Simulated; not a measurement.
From input file to script: Mn3ZnC, space group Pm-3m.

```yaml
crystal:
  lattice:
    - [3.875537, 0.0, 0.0]
    - [0.0, 3.875537, 0.0]
    - [0.0, 0.0, 3.875537]
  atoms:
    - { symbol: Mn, position: [0.0, 0.5, 0.5] }
    - { symbol: Mn, position: [0.5, 0.5, 0.0] }
    - { symbol: Mn, position: [0.5, 0.0, 0.5] }
    - { symbol: Zn, position: [0.0, 0.0, 0.0] }
    - { symbol: C, position: [0.5, 0.5, 0.5] }
basis:
  ecutwfc: 421.7764868128
kpoints:
  mp_grid: { grid: [6, 6, 6] }
  band_path:
    path:
      - [0.0, 0.0, 0.0]
      - [0.0, 0.5, 0.0]
      - [0.5, 0.5, 0.0]
      - [0.0, 0.0, 0.0]
      - [0.5, 0.5, 0.5]
      - [0.0, 0.5, 0.0]
    npoints: 10
hamiltonian:
  xc: pbesol
  pseudopotentials: { kind: paw }
magnetization:
  spin_polarized: true
  per_species: { Mn: 4.0 }
scf:
  n_extra_bands: 8
  occupations: { method: fermi_dirac, width: 0.1 }
output:
  write_density: true
```

The program run on that file:
```console
$ dft run input.yaml --threads 1 --pin off --max-ram 3072MiB --backend cpu --events-out ev --progress --plain --runs-dir out
Warning: the band count 39 (scf.n_extra_bands) hosts the net moment |M| = 12.0000 μB (N_el = 61) but caps the reachable moment at 2·n_bands − N_el = 17.0000 μB, below the 44 bands that the automatic rule leaves for it — a moment growing past the seed, or the majority channel's smearing tail, pins there with fewer empty majority states than that count leaves; raise or omit scf.n_extra_bands unless the cap is intended
scf.n_extra_bands = 8 over 31 filled bands (N_el = 61.0): the run solves 39 bands
Engine: dft, aarch64-unknown-linux-gnu
Pseudopotentials: kind: paw
Pseudopotential: Mn, paw, valence charge 15, recommended cutoff 420 eV (normal), Mn.paw
Pseudopotential: Zn, paw, valence charge 12, recommended cutoff 420 eV (normal), Zn.paw
Pseudopotential: C, paw, valence charge 4, recommended cutoff 420 eV (normal), C.paw
Functional definition: PBEsol
  exchange = pbesol_x
  correlation = pbesol_c
Crystal: 5 atoms, lattice volume = 58.210 Å³
Basis set: ecut = 421.7764868128 eV, 1189 PW (Γ)
Bands: 39, of which v1, the nominal top of the filled ones, is band 31 counted from 1 (30 counted from 0)
Symmetry: 48 space group operations
Space group: Pm-3m (ITA 221), of the structure as read, at distance tolerance 3.9e-5 Å
Magnetic group: BNS 221.92 (UNI 1594), of the structure as read, at distance tolerance 3.9e-5 Å
k-points: 20 of 216
Non-local potential: Mn, projectors of the file, l = 0: 3, l = 1: 2, l = 2: 3, l = 3: 1
Non-local potential: Zn, projectors of the file, l = 0: 2, l = 1: 2, l = 2: 3, l = 3: 1
Non-local potential: C, projectors of the file, l = 0: 2, l = 1: 2, l = 2: 1
PAW form: soft (Blöchl's): semilocal exchange-correlation on the pseudo side does not see the compensation charge
PAW frozen core: Mn, regenerated for the run's functional, and the local potential with it (the file was generated under x = pbe(κ = 0.804, μ = 0.2195149727645171), c = pbe(β = 0.06672455060314922))
PAW frozen core: Zn, regenerated for the run's functional, and the local potential with it (the file was generated under x = pbe(κ = 0.804, μ = 0.2195149727645171), c = pbe(β = 0.06672455060314922))
PAW frozen core: C, regenerated for the run's functional, and the local potential with it (the file was generated under x = pbe(κ = 0.804, μ = 0.2195149727645171), c = pbe(β = 0.06672455060314922))
PAW one-centre angular grid: Mn, 590 points (default); XC on 64 Gauss nodes
PAW one-centre angular grid: Zn, 590 points (default); XC on 64 Gauss nodes
PAW one-centre angular grid: C, 110 points (default); XC on 64 Gauss nodes
Initial density: superposition of atomic densities (chi_scale 0.1, normalization cell, long waves kept (reshape's long-wave potential 0.01 eV rms))
Starting moments: Σ|m| = 12 μB on 3 of 5 sites
Initial wavefunctions: pseudopotential atomic-orbital guess
Functional: x = pbesol(κ = 0.804, μ = 0.12345679012345678), c = pbesol(β = 0.046)
SCF iter   1: F=—  HF=-15134.874520 eV  |F-HF|=—  |Δ(HF+E_count)|=         —  Δρ=1.44e-1 (↑1.44e-1 ↓1.04e-1)  dr2=6.78e0  dr2_m=7.30e0  M=6.767 μB ∫|m|=7.302 μB  β_m=0.30  ethr=3.10e-3  ⟨swp⟩=4.7  Hψ=5130  notcnv=0
Mixer restart at iter 1: flushing history
preconditioner: auto → Kerker (q_TF=auto, 2.750 Å⁻¹)  [metal: Δε(μ)=0.016 eV  Ē_g=6.864 eV  σ=0.100 eV  W_gap=0.04  n_scr=18 (ndim 8)  ℏωp=29.6 eV  f_vac=0.000  D(μ)=4.75/eV (n_scr^D=56)]
spin=Collinear: Kerker preconditioning applied to the charge; magnetization (m = ρ↑ − ρ↓) channel mixes plain (no charge-response kernel on spin).
SCF iter   2: F=—  HF=-15132.653339 eV  |F-HF|=—  |Δ(HF+E_count)|=    2.22e0  Δρ=7.09e-2 (↑7.09e-2 ↓7.07e-2)  dr2=2.18e0  dr2_m=2.43e0  M=7.203 μB ∫|m|=7.799 μB  β_m=0.47  ethr=3.10e-3  ⟨swp⟩=2.8  Hψ=2960  notcnv=0  defer=3
SCF iter   3: F=—  HF=-15133.685119 eV  |F-HF|=—  |Δ(HF+E_count)|=    1.03e0  Δρ=3.46e-2 (↑2.73e-2 ↓3.46e-2)  dr2=5.23e-1  dr2_m=4.66e-1  M=6.969 μB ∫|m|=7.655 μB  β_m=0.61  ethr=3.10e-3  ⟨swp⟩=2.6  Hψ=2348  notcnv=0  defer=2
SCF iter   4: F=—  HF=-15134.047157 eV  |F-HF|=—  |Δ(HF+E_count)|=   3.62e-1  Δρ=9.22e-3 (↑9.00e-3 ↓9.22e-3)  dr2=1.09e-1  dr2_m=1.19e-2  M=6.801 μB ∫|m|=7.521 μB  β_m=0.69  ethr=8.58e-4  ⟨swp⟩=2.8  Hψ=2934  notcnv=0  defer=2
SCF iter   5: F=—  HF=-15134.000261 eV  |F-HF|=—  |Δ(HF+E_count)|=         —  Δρ=5.07e-3 (↑5.07e-3 ↓4.06e-3)  dr2=5.14e-2  dr2_m=3.20e-3  M=6.799 μB ∫|m|=7.518 μB  β_m=0.69  ethr=1.79e-4  ⟨swp⟩=2.1  Hψ=3059  notcnv=0
Mixer restart at iter 5: flushing history
SCF iter   6: F=—  HF=-15134.001377 eV  |F-HF|=—  |Δ(HF+E_count)|=   1.12e-3  Δρ=7.23e-3 (↑7.23e-3 ↓5.98e-3)  dr2=4.38e-2  dr2_m=3.10e-3  M=6.713 μB ∫|m|=7.422 μB  β_m=0.52  ethr=8.42e-5  ⟨swp⟩=2.2  Hψ=2619  notcnv=0
SCF iter   7: F=—  HF=-15133.987419 eV  |F-HF|=—  |Δ(HF+E_count)|=   1.40e-2  Δρ=1.56e-3 (↑1.56e-3 ↓1.45e-3)  dr2=4.07e-3  dr2_m=8.00e-5  M=6.752 μB ∫|m|=7.464 μB  β_m=0.77  ethr=7.19e-5  ⟨swp⟩=2.0  Hψ=3034  notcnv=0
SCF iter   8: F=—  HF=-15133.991339 eV  |F-HF|=—  |Δ(HF+E_count)|=   3.92e-3  Δρ=4.03e-4 (↑4.03e-4 ↓2.89e-4)  dr2=1.04e-4  dr2_m=1.15e-5  M=6.752 μB ∫|m|=7.461 μB  β_m=0.78  ethr=6.67e-6  ⟨swp⟩=2.0  Hψ=2832  notcnv=0
SCF iter   9: F=—  HF=-15133.991402 eV  |F-HF|=—  |Δ(HF+E_count)|=   6.33e-5  Δρ=1.80e-4 (↑1.80e-4 ↓1.31e-4)  dr2=3.50e-5  dr2_m=2.26e-6  M=6.750 μB ∫|m|=7.460 μB  β_m=0.72  ethr=1.70e-7  ⟨swp⟩=2.0  Hψ=2734  notcnv=0
SCF iter  10: F=—  HF=-15133.991399 eV  |F-HF|=—  |Δ(HF+E_count)|=   3.80e-6  Δρ=1.78e-4 (↑1.78e-4 ↓5.90e-5)  dr2=2.11e-5  dr2_m=3.24e-6  M=6.753 μB ∫|m|=7.463 μB  β_m=0.81  ethr=5.74e-8  ⟨swp⟩=2.8  Hψ=3150  notcnv=0
SCF iter  11: F=—  HF=-15133.991400 eV  |F-HF|=—  |Δ(HF+E_count)|=   1.06e-6  Δρ=5.02e-5 (↑5.02e-5 ↓2.62e-5)  dr2=2.32e-6  dr2_m=3.00e-7  M=6.752 μB ∫|m|=7.462 μB  β_m=0.84  ethr=3.46e-8  ⟨swp⟩=2.0  Hψ=2178  notcnv=0
SCF iter  12: F=—  HF=-15133.991399 eV  |F-HF|=—  |Δ(HF+E_count)|=   3.09e-7  Δρ=9.63e-6 (↑6.64e-6 ↓9.63e-6)  dr2=1.77e-7  dr2_m=5.63e-9  M=6.751 μB ∫|m|=7.462 μB  β_m=0.92  ethr=3.81e-9  ⟨swp⟩=2.0  Hψ=2190  notcnv=0
SCF iter  13: F=-15133.991399 eV  HF=-15133.991399 eV  |F-HF|=8.25e-9  |Δ(HF+E_count)|=   4.56e-8  Δρ=1.75e-6 (↑1.32e-6 ↓1.75e-6)  dr2=7.33e-9  dr2_m=7.71e-11  M=6.751 μB ∫|m|=7.462 μB  ethr=1.64e-10  ⟨swp⟩=1.8  Hψ=4097  notcnv=0
SCF 1 converged in 13 iterations: F = -15133.991399 eV  dr2 = 7.33e-9
  greatest PAW one-centre occupation: 1.001 electrons in one spin orbital (limit 2), on the Mn atom at site 1 (counted from 0), in its partial waves of l = 1
NSCF: frozen V_eff on 51 k-points
SCF converged after 13 iterations
Magnetization: 6.7514 μB (33.8757 up, 27.1243 down)
Absolute magnetization: 7.4617 μB (∫|ρ↑−ρ↓|, with the PAW one-centre terms)
Spin contamination: 0.1321 ħ² per cell (⟨S²⟩ above its minimum at these occupations)
Per-site moments (μB) at R_I (Å): [(2.0218729386021232, 0.79932950625), (2.021872938602124, 0.79932950625), (2.0218729386021255, 0.79932950625), (-0.06779909554245334, 1.1304226285437398), (-0.16245624642360204, 0.79932950625)]
Free energy (F): -15133.991399 eV
Harris-Foulkes:  -15133.991399 eV  (|F-HF|=8.25e-9)
Internal energy: -15133.867438 eV  (E = F + TS)
E sigma→0 (E₀):  -15133.929419 eV
Entropy (-TS):   -0.123961 eV (-24.792 meV/atom)
Fermi energy:    15.033023 eV
--- Per-component energies (eV) ---
  E_band       = -576.064462
  E_kinetic    = 1138.680872
  E_local      = -7127.062431  (includes V_loc(G=0)·N_el)
  E_nonlocal   = 1366.643985
  E_hartree    = 2942.422402
  E_xc         = -524.814696
  E_vxc        = -550.827177  (∫ρ·V_xc dr)
  E_paw        = -5692.869400  (= ΣΔE_a)
  E_vpaw       = -1288.347171  (= ΣTr[D̂ρ^β])
  E_aug_tail   = -0.000405  (compensation charges beyond the density's cutoff)
  E_ewald      = -7238.195171
  E_core_change = 1.327406  (= ΣΔE_core)
  E_smearing   = -0.123961  (= −TS)
  E_closure    = -0.000000  (closes the sum)
  Σ components = -15133.991399   (vs F -15133.991399, Δ=0.00e0)
--- Band table (eV; the first three rows and the last of 40) ---
  k-point 0 ↑: bands = ["-65.0414", "-64.9946", "-64.9946", "-34.0255", "-34.0255", "-34.0255", "-33.8482", "-33.8482", "-33.8482", "-33.8108", "-33.8108", "-33.8108", "1.7721", "7.7771", "8.0163", "8.0163", "8.1458", "8.1458", "8.1458", "11.6911", "11.6911", "11.6911", "12.0917", "12.0917", "12.0917", "12.2139", "12.2139", "13.8591", "13.8591", "13.8591", "13.9519", "13.9519", "14.9243", "15.0825", "15.0825", "15.0825", "18.6585", "19.2192", "19.2192"]
  k-point 1 ↑: bands = ["-65.0387", "-64.9974", "-64.9946", "-34.0189", "-34.0189", "-34.0137", "-33.8504", "-33.8504", "-33.8488", "-33.8237", "-33.8152", "-33.8152", "1.9593", "7.8981", "8.0448", "8.1013", "8.1541", "8.1541", "8.1585", "11.0298", "11.4394", "11.4394", "11.7161", "12.1502", "12.1502", "12.1679", "12.3603", "13.8026", "13.8618", "13.8618", "13.9503", "14.0423", "14.7953", "15.0828", "15.2799", "15.2799", "18.3922", "19.2251", "19.5126"]
  k-point 2 ↑: bands = ["-65.0315", "-65.0045", "-64.9946", "-34.0042", "-34.0042", "-33.9832", "-33.8576", "-33.8576", "-33.8563", "-33.8498", "-33.8227", "-33.8227", "2.3983", "7.8386", "8.1008", "8.1705", "8.1705", "8.1839", "8.4512", "10.0116", "11.1228", "11.1228", "11.5670", "11.7709", "12.1030", "12.1030", "12.7441", "13.6080", "13.6847", "13.8283", "13.8283", "13.9329", "14.4597", "15.0834", "15.7447", "15.7447", "18.4926", "19.1667", "20.1100"]
  k-point 19 ↓: bands = ["-62.5021", "-62.5021", "-62.5021", "-32.0382", "-31.7124", "-31.7124", "-31.3406", "-31.3406", "-31.3406", "-31.1620", "-31.1620", "-31.1620", "4.5126", "7.8121", "7.8121", "7.8121", "8.3725", "8.3725", "9.1238", "9.1238", "9.1238", "10.5704", "13.9214", "13.9214", "13.9214", "14.9877", "14.9877", "14.9877", "15.0304", "15.0304", "15.0304", "16.7090", "16.7090", "17.2056", "17.2056", "17.2056", "19.3093", "19.3093", "19.3093"]
```

Script `bands_mn3znc.py`:
```python
# -*- coding: utf-8 -*-
import warnings

import dft
import numpy as np


def main():
    warnings.simplefilter("ignore", dft.DeckWarning)

    crystal = (
        dft.Lattice.of((3.875537, 0.0, 0.0), (0.0, 3.875537, 0.0), (0.0, 0.0, 3.875537))
        .atom("Mn", (0.0, 0.5, 0.5))
        .atom("Mn", (0.5, 0.5, 0.0))
        .atom("Mn", (0.5, 0.0, 0.5))
        .atom("Zn", (0.0, 0.0, 0.0))
        .atom("C", (0.5, 0.5, 0.5))
        .moments(Mn=4)
    )

    path = [
        ("G", (0.0, 0.0, 0.0)),
        ("X", (0.0, 0.5, 0.0)),
        ("M", (0.5, 0.5, 0.0)),
        ("G", (0.0, 0.0, 0.0)),
        ("R", (0.5, 0.5, 0.5)),
        ("X", (0.0, 0.5, 0.0)),
    ]
    calculation = (
        crystal.calculation()
        .functional("pbesol")
        .pseudopotentials("paw")
        .basis(31 * dft.Ry)
        .kpoints(6)
        .occupations("Fermi-Dirac", width=0.1)
        .spin("collinear")
        .band_structure([point for _, point in path], intervals=10)
        .scf(extra_bands=8)
        .density()
    )
    planned = calculation.session().plan(threads=1)
    facts = planned.describe()
    print("plan:", facts["n_bands"], "bands,", len(facts["kpoints_frac"]), "k-points, plane waves", facts["n_pw_range"], "grid", facts["fft_dense"])
    res = planned.execute()
    r = res.report

    print("%-22s %14.5f eV" % ("F = E - TS", r["free_energy_ev"]))
    print("%-22s %14.5f eV" % ("E", r["internal_energy_ev"]))
    print("%-22s %14.5f eV" % ("Harris-Foulkes", r["harris_foulkes_ev"]))
    print("%-22s %14.5f eV" % ("Fermi level", r["fermi_energy_ev"]))

    rho = res.density()
    total = sum(ch.density_e_per_ang3 for ch in rho.channels[:2]) if len(rho.channels) < 3 else rho.channels[0].density_e_per_ang3
    print("grid", rho.dims, "electrons", round(float(total.mean() * rho.cell_volume_ang3), 4))
    print(f"density range {total.min():.4f} to {total.max():.4f} e/A^3")
    print(np.array2string(total[:: max(rho.dims[0] // 8, 1), :: max(rho.dims[1] // 8, 1), 0], precision=3, suppress_small=True))

    print(f"net moment {r['magnetization_mub']:.3f} muB, absolute {r['absolute_magnetization_mub']:.3f} muB")
    for index, (site, m) in enumerate(zip(res.lattice.sites, r["site_moments_mub"])):
        print(f"  {index:2d} {site.symbol:2s} {m:7.3f}")

    bands = res.band_structure()
    fermi = bands.fermi_energy_ev
    print(f"zero of the bands: {fermi:.3f} eV, the Fermi level found on the SCF mesh")
    for spin, channel in enumerate(bands.channels):
        print("channel", spin, "- computed levels within 8 eV of the Fermi level")
        for i, (label, _) in enumerate(path):
            levels = channel.eigenvalues_ev[i * 10] - fermi
            print(f"  {label:3s}", " ".join(f"{e:7.3f}" for e in levels if abs(e) < 8))


if __name__ == "__main__":
    main()
```

```console
$ python bands_mn3znc.py
plan: 39 bands, 20 k-points, plane waves [1088, 1189] grid [27, 27, 27]
F = E - TS               -15133.99140 eV
E                        -15133.86744 eV
Harris-Foulkes           -15133.99140 eV
Fermi level                  15.03302 eV
grid (27, 27, 27) electrons 61.0
density range 0.1377 to 45.8159 e/A^3
[[45.816  6.988  0.55   0.187  0.14   0.14   0.187  0.55   6.988]
 [ 6.988  1.89   0.386  0.186  0.155  0.155  0.186  0.386  1.89 ]
 [ 0.55   0.386  0.236  0.218  0.273  0.273  0.218  0.236  0.386]
 [ 0.187  0.186  0.218  0.544  2.304  2.304  0.544  0.218  0.186]
 [ 0.14   0.155  0.273  2.304 16.881 16.881  2.304  0.273  0.155]
 [ 0.14   0.155  0.273  2.304 16.881 16.881  2.304  0.273  0.155]
 [ 0.187  0.186  0.218  0.544  2.304  2.304  0.544  0.218  0.186]
 [ 0.55   0.386  0.236  0.218  0.273  0.273  0.218  0.236  0.386]
 [ 6.988  1.89   0.386  0.186  0.155  0.155  0.186  0.386  1.89 ]]
net moment 6.751 muB, absolute 7.462 muB
   0 Mn   2.022
   1 Mn   2.022
   2 Mn   2.022
   3 Zn  -0.068
   4 C   -0.162
zero of the bands: 15.033 eV, the Fermi level found on the SCF mesh
channel 0 - computed levels within 8 eV of the Fermi level
  G    -7.256  -7.017  -7.017  -6.887  -6.887  -6.887  -3.342  -3.342  -3.342  -2.941  -2.941  -2.941  -2.819  -2.819  -1.174  -1.174  -1.174  -1.081  -1.081  -0.109   0.049   0.049   0.049   3.625   4.186   4.186
  X    -7.397  -6.905  -6.854  -6.854  -6.836  -6.513  -4.548  -4.478  -4.032  -4.032  -3.232  -2.979  -2.979  -1.989  -1.639  -1.410  -1.229  -1.229  -1.157  -0.802   0.051   0.970   0.970   3.591   4.082   5.386
  M    -6.865  -6.825  -6.810  -6.810  -6.689  -6.689  -6.636  -4.954  -4.911  -3.265  -3.265  -2.893  -2.031  -2.031  -1.984  -1.984  -1.311  -0.974  -0.935  -0.919  -0.217   0.622   0.622   2.179   5.833   5.963
  G    -7.256  -7.017  -7.017  -6.887  -6.887  -6.887  -3.342  -3.342  -3.342  -2.941  -2.941  -2.941  -2.819  -2.819  -1.174  -1.174  -1.174  -1.081  -1.081  -0.109   0.049   0.049   0.049   3.625   4.186   4.186
  R    -7.453  -7.453  -7.453  -6.672  -6.672  -6.333  -6.333  -6.333  -5.279  -2.050  -2.050  -2.050  -1.830  -1.830  -1.830  -1.317  -1.317  -1.317  -0.907  -0.907  -0.132  -0.132  -0.132   2.620   2.620   2.620
  X    -7.397  -6.905  -6.854  -6.854  -6.836  -6.513  -4.548  -4.478  -4.032  -4.032  -3.232  -2.979  -2.979  -1.989  -1.639  -1.410  -1.229  -1.229  -1.157  -0.802   0.051   0.970   0.970   3.591   4.082   5.386
channel 1 - computed levels within 8 eV of the Fermi level
  G    -6.966  -6.966  -6.856  -6.818  -6.818  -6.818  -2.908  -2.908  -2.908  -1.720  -1.720  -1.720  -1.186  -1.186   1.076   1.076   1.273   1.273   1.273   2.220   2.220   2.220   2.388   4.164   4.164   4.164
  X    -7.274  -6.885  -6.819  -6.819  -6.784  -6.442  -3.777  -3.579  -3.502  -3.502  -1.574  -1.447  -1.447  -0.150   0.394   0.972   0.992   0.992   0.996   1.505   2.222   2.396   2.396   4.656   5.527   6.301
  M    -6.822  -6.819  -6.780  -6.780  -6.637  -6.227  -6.227  -4.613  -4.249  -2.179  -2.179  -1.081  -0.326  -0.326   0.025   0.025   0.912   0.962   1.061   1.678   1.930   2.679   2.679   3.391   6.576   6.961
  G    -6.966  -6.966  -6.856  -6.818  -6.818  -6.818  -2.908  -2.908  -2.908  -1.720  -1.720  -1.720  -1.186  -1.186   1.076   1.076   1.273   1.273   1.273   2.220   2.220   2.220   2.388   4.164   4.164   4.164
  R    -7.221  -7.221  -7.221  -6.660  -6.660  -5.909  -5.909  -5.909  -4.463  -1.112  -1.112  -1.112  -0.045  -0.045  -0.045  -0.003  -0.003  -0.003   1.676   1.676   2.173   2.173   2.173   4.276   4.276   4.276
  X    -7.274  -6.885  -6.819  -6.819  -6.784  -6.442  -3.777  -3.579  -3.502  -3.502  -1.574  -1.447  -1.447  -0.150   0.394   0.972   0.992   0.992   0.996   1.505   2.222   2.396   2.396   4.656   5.527   6.301
```

Reading the output:
- Total energies depend on the potentials; only differences at equal settings carry meaning. A total without «per atom» is that of the cell as typed.
- The magnetic order follows from the starting moments and needn't be the lowest.
- The computed bands are complete only to about 2.6 eV above the Fermi level.
- The mesh is modest for a metal, so energies can be off by several to tens of meV an atom and pressures by half a GPa or more; differences at equal mesh fare better.
- The zero of the levels is a convention of the potentials, so an absolute Fermi energy is no work function.
- The fields are valence quantities on the plane-wave grid; their values near the nuclei depend on the potentials.
- This cell is a computed structure, which may not be the phase found in nature.
- Gaps and levels are Kohn-Sham values on a finite set of k-points.
- The script silences the warnings on its input, which a real study should read.
- Timing: 15 s on 1 thread of Arm Neoverse V1 (shared host), peak memory 0.49 GiB.

(Lines on the test bed's own set-up are left out of the output.)
